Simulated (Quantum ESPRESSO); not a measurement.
WN2: equation of state with PBEsol

Crystal: WN2.

```
W N
1.0
     1.44500    0.83427    5.46667
    -1.44500    0.83427    5.46667
     0.00000   -1.66854    5.46667
W N
1 2
Direct
  0.00000 0.00000 0.00000
  0.82300 0.82300 0.82300
  0.17700 0.17700 0.17700
```

```
Program             : Quantum ESPRESSO 7.5
Task                : equation of state
Functional          : PBEsol
Potentials or basis : GBRV 1.5 PBEsol
Cutoff              : 762 eV
Density cutoff      : 6095 eV
k mesh              : 11 × 11 × 11
Occupations         : fermi-dirac, width 0.05 eV
Spin                : no spin polarisation
```

```
Equilibrium volume : outside the volumes run
```

Energy against volume, from the lowest point:
```csv
volume (Å³/atom),energy (meV/atom)
12.390,0.00
12.653,31.72
12.917,67.29
13.180,106.31
13.444,148.41
13.708,193.23
13.971,240.43
```

All runs of the series together: 17 min on 2 threads of Intel(R) Xeon(R) Platinum 8488C (Sapphire Rapids) (shared host).

The run has no spin-orbit coupling, so splittings on W are missing.
